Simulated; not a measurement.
Input of a run:

input.yaml

```yaml
crystal:
  lattice:
    - [1.60298037, -6.95869978, 0.0]
    - [1.60298037, 6.95869978, 0.0]
    - [0.0, 0.0, 3.10444525]
  atoms:
    - { symbol: W, position: [0.90958175, 0.09041825, 0.25] }
    - { symbol: W, position: [0.09041825, 0.90958175, 0.75] }
    - { symbol: Al, position: [0.30013847, 0.69986153, 0.75] }
    - { symbol: Al, position: [0.69986153, 0.30013847, 0.25] }
    - { symbol: B, position: [0.46548471, 0.53451529, 0.75] }
    - { symbol: B, position: [0.53451529, 0.46548471, 0.25] }
hamiltonian:
  xc: blyp
  pseudopotentials: { kind: paw }
kpoints:
  mp_grid: { grid: [9, 9, 9] }
scf:
  occupations: { method: fermi_dirac, width: 0.05 }
output:
  forces: true
  stress: true
  eigenvalues: true
relax:
  f_tol: 0.01
  max_steps: 40
  cell: { stress_tol: 0.05 }
```

Potentials or basis: built-in PAW.

Run with:

```console
$ dft run input.yaml --threads 2 --pin off --max-ram 5632MiB --backend cpu --events-out ev --progress --plain --runs-dir out
```

Problem. Estimate the relaxed volume.

Solution. 12.05 Å³/atom.

Problem. Predict the band gap on the k mesh.

Solution. None (metal or under the smearing width).

Problem. Predict the space group after relaxing (to 0.05 Å).

Solution. Cmcm (No. 63).

Step by step:
| step | energy change (eV) | largest force (eV/Å) | volume (Å³) |
| --- | --- | --- | --- |
| 1 | 0.0000 | 0.4936 | 69.26 |
| 2 | -0.0939 | 0.1694 | 73.25 |
| 3 | -0.1041 | 0.0552 | 72.39 |
| 4 | -0.1044 | 0.0067 | 72.32 |
| 5 | -0.1045 | 0.0108 | 72.33 |
| 6 | -0.1045 | 0.0019 | 72.31 |
| 7 | -0.1075 | 0.0020 | 72.31 |
| 8 | -0.1075 | 0.0004 | 72.33 |
| 9 | -0.1075 | 0.0004 | 72.33 |

Caveat: the plane-wave basis is chosen anew once the cell has moved, so the energies of steps on either side of that aren't comparable; the PAW data sets come from PBE, with cores solved anew for the run's functional, which leaves a small shift of forces and pressure. The run has no spin-orbit coupling, so splittings on W are missing.

Run time: the BLYP cell relaxation behind this (6 atoms in its input) needed 60 s (wall time) on 2 threads of Arm Neoverse V1, with a peak memory of 0.49 GiB. The host was shared with other jobs. The program was a development build.
